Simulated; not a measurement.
Strain response of SiOs

Level of theory: DFT r2SCAN, scalar-relativistic, plane waves, PAW. Settings: 500 eV cutoff, 14×14×14 k-mesh, Gaussian smearing of 0.10 eV, no spin polarisation.

Reference structure (relaxed):

```
Si Os
1.0
     2.93564    0.00000    0.00000
     0.00000    2.93564    0.00000
     0.00000    0.00000    2.93564
Si Os
1 1
Direct
  0.50000 0.50000 0.50000
  0.00000 0.00000 0.00000
```

Deformation: uniaxial strain along c, with the lengths of a and b and the atoms relaxed and the angles held, all within the symmetry that the strain leaves. Energies are extrapolated to zero smearing.

Spin–orbit coupling is left out, which can shift energies with elements as heavy as these.

| strain (%) | ΔE (meV/atom) | a (Å) | b (Å) | c (Å) |
| --- | --- | --- | --- | --- |
| -6.0 | 92.1 | 2.975 | 2.975 | 2.760 |
| -4.0 | 38.5 | 2.961 | 2.961 | 2.818 |
| -2.0 | 8.9 | 2.948 | 2.948 | 2.877 |
| +0.0 | 0.0 | 2.936 | 2.936 | 2.936 |
| +2.0 | 8.2 | 2.924 | 2.924 | 2.994 |
| +4.0 | 31.2 | 2.912 | 2.912 | 3.053 |
| +6.0 | 66.7 | 2.900 | 2.900 | 3.112 |

(1) What stiffness (1/V) d²E/dε² at zero strain does a cubic fit over all points give?

(2) How does the free axis a answer a small strain?

Results:

(1) A cubic fit gives (1/V) d²E/dε² = 560 GPa at zero strain (Young's modulus along this axis, angles held).

(2) Between the innermost points its strain is -0.21 times the applied one.

Wall-clock times with 2 atoms in the input, where recorded: r2SCAN single point, 6.6 s; r2SCAN cell relaxation (6 runs), 35 to 38 s each. They ran on one thread (processor not recorded). The times give a sense of scale, and aren't a controlled comparison. The program was a development build.
